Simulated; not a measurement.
**Cr2B**

**What was measured.** A cell as deposited of tetragonal Cr2B (space group I4/mcm), temperature not stated, from the Crystallography Open Database (1953), has a, c = 5.185, 4.316 Å and 9.67 Å³/atom.

Level of theory: DFT, r²SCAN, scalar-relativistic, collinear spin; plane waves to 500 eV with PAW datasets, 8×8×8 k-mesh, Gaussian smearing of 0.05 eV; PAW files: the program's generated set soft_2.

```
Cr B
1.0
    -2.55325    2.55325    2.12416
     2.55325   -2.55325    2.12416
     2.55325    2.55325   -2.12416
Cr B
4 2
Direct
  0.66596 0.16596 0.83191
  0.16596 0.33404 0.50000
  0.33404 0.83404 0.16809
  0.83404 0.66596 0.50000
  0.25000 0.25000 0.00000
  0.75000 0.75000 0.00000
```

The chain of runs began from a cell as deposited in COD, expanded in volume.

Magnetic state: non-magnetic, site spin moments none.

The cell above was scaled in volume, and shape and atoms were relaxed at each volume within its symmetry. Energies are counted from the cell above.

```csv
V (Å³/atom),ΔE (meV/atom),P from the stress (GPa)
8.862,15.58,13.95
9.047,3.76,6.62
9.232,0.00,0.01
9.416,3.50,-5.98
9.601,13.56,-11.36
9.878,39.51,-18.44
```

Question: Do the energies and the pressures agree? Compare −ΔE/ΔV between neighbouring points (1 meV/Å³ = 0.1602 GPa) with the mean of their pressures.

Answer: 
| interval (Å³/atom) | −ΔE/ΔV (GPa) | mean P (GPa) |
| --- | --- | --- |
| 8.86 to 9.05 | 10.2 | 10.3 |
| 9.05 to 9.23 | 3.3 | 3.3 |
| 9.23 to 9.42 | -3.0 | -3.0 |
| 9.42 to 9.60 | -8.7 | -8.7 |
| 9.60 to 9.88 | -15.0 | -14.9 |
They differ by 0.11 GPa at most.

Question: What do the two routes give for V0, B0 and B0′?

Answer: A third-order Birch–Murnaghan fit of the energies: V0 = 9.23 Å³/atom, B0 = 315 GPa, B0′ = 4.2. A polynomial of P in ln V, with B = −dP/d ln V at P = 0: V0 = 9.23 Å³/atom, B0 = 315 GPa, B0′ = 4.1.

B0·V0 = 314.7 GPa × 9.23 Å³ = 18.14 eV/atom sets the scale: near the minimum ΔE ≈ ½ B0 V0 x², with x = V/V0 − 1, and a pressure of 3.1 GPa squeezes the volume by about 1 %. At the ends of the curve: x = −4.0 % predicts 14.5 meV/atom and the run gives 15.6; x = +7.0 % predicts 44.4 meV/atom and the run gives 39.5. The lopsidedness is anharmonic: atoms resist being pushed together more than being pulled apart.

**Against experiment.** r²SCAN gives 5.106, 4.248 Å and 9.23 Å³/atom, −4.5 % in volume (−1.5 % in length) from the database's cell. The static lattice lacks zero-point motion and thermal expansion, roughly 0.4 to 1.1 % in volume at 300 K (room temperature assumed) by Grüneisen's rule, γ·3k_BT/(B0·V0) with γ of 1 to 2.5; that is too little for this miss. The database's entry may also be off. The run is a metal.

The equation of state describes a stiff metallic boride, with a bulk modulus of about 315 GPa. The likely origin is strong Cr d–B p covalency combined with Cr–Cr d bonding: chromium's roughly half-filled d shell places many electrons in bonding states and few in antibonding ones, so compression meets a dense, well-bonded metal framework. The close match between energies and stresses supports the curve's numerical consistency, but not the accuracy of the functional or of the chosen electronic state.

The contraction from the deposited cell is nearly isotropic, which points to a general shortening of the bonds rather than a change in the tetragonal distortion. One possible cause is the non-magnetic solution: local moments on chromium would weaken d bonding through exchange splitting, and would usually enlarge the volume and soften the lattice. A magnetically ordered or disordered state could therefore lie closer to the deposited volume. The high bulk modulus shows resistance to uniform compression only; hardness also depends on the response to shear.

Wall times with 6 atoms in the input, where recorded: r2SCAN fixed-volume relaxation (5 runs), 78 to 93 s each; r2SCAN single point, 2.2 min. They ran on 4 threads of Arm Neoverse N1. Launch command: `dft run input.yaml --threads 4 --pin off --max-ram 7168MiB --backend cpu --events-out ev --progress --plain --runs-dir out`. The times give a sense of scale, and aren't a controlled comparison. The hosts were shared, so the times are rough. The program was a development build.
